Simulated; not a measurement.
Debugging a calculation of Ti5Al2C3

Intended: Ti5Al2C3, PBE, plane waves and PAW. The input:

```yaml
crystal:
  lattice:
    - [1.5365681492, 0.8871380346, 16.2062720596]
    - [-1.5365681492, 0.8871380346, 16.2062720596]
    - [0.0, -1.7742760691, 16.2062720596]
  atoms:
    - { symbol: Ti, position: [0.5, 0.5, 0.5] }
    - { symbol: Ti, position: [0.784806, 0.784806, 0.784806] }
    - { symbol: Ti, position: [0.690151, 0.690151, 0.690151] }
    - { symbol: Ti, position: [0.309849, 0.309849, 0.309849] }
    - { symbol: Ti, position: [0.215194, 0.215194, 0.215194] }
    - { symbol: Al, position: [0.596098, 0.596098, 0.596098] }
    - { symbol: Al, position: [0.403902, 0.403902, 0.403902] }
    - { symbol: C, position: [0.860022, 0.860022, 0.860022] }
    - { symbol: C, position: [0.139978, 0.139978, 0.139978] }
    - { symbol: C, position: [0.0, 0.0, 0.0] }
basis:
  ecutwfc: 420
kpoints:
  mp_grid: { grid: [12, 12, 12] }
hamiltonian:
  xc: pbe96
scf:
  occupations: { method: gaussian, width: 0.1 }
output:
  forces: true
  stress: true
  eigenvalues: true
```

Command:

```bash
dft run input.yaml --threads 2 --pin off --max-ram 5120MiB --backend cpu --events-out ev --progress --plain --runs-dir out
```

The program printed:

```text
Error: YAML parse error: error: line 22 column 7: hamiltonian.xc: unknown variant `pbe96`, expected one of `lda`, `lda-pw`, `pw92`, `pbe`, `pbesol`, `rpbe`, `revpbe`, `blyp`, `pbe0`, `revpbe0`, `b3lyp`, `b3lyp5`, `hse06`, `wpbeh`, `hiss`, `lc_wpbe`, `cam_b3lyp`, `hf`, `r2scan`, `r2scanh`, `r2scan0`, `r2scan50`
  --> <input>:22:7
   |
20 |   mp_grid: { grid: [12, 12, 12] }
21 | hamiltonian:
22 |   xc: pbe96
   |       ^ hamiltonian.xc: unknown variant `pbe96`, expected one of `lda`, `lda-pw`, `pw92`, `pbe`, `pbesol`, `rpbe`, `revpbe`, `blyp`, `pbe0`, `revpbe0`, `b3lyp`, `b3lyp5`, `hse06`, `wpbeh`, `hiss`, `lc_wpbe`, `cam_b3lyp`, `hf`, `r2scan`, `r2scanh`, `r2scan0`, `r2scan50`
23 | scf:
24 |   occupations: { method: gaussian, width: 0.1 }
   |
```

Question: Why did this happen?

Answer: The fault is a functional's name that the program doesn't know. The name isn't in the program's list. The cure is a listed name.

The change to the input:

```diff
 hamiltonian:
-  xc: pbe96
+  xc: pbe
```

Result of the mended run: a pressure of 0.36 GPa, a largest force of 0.172 eV/Å, no gap.

The mended run took 98 s on 2 threads of Arm Neoverse N1, with other jobs on the host, peak memory 1 GiB.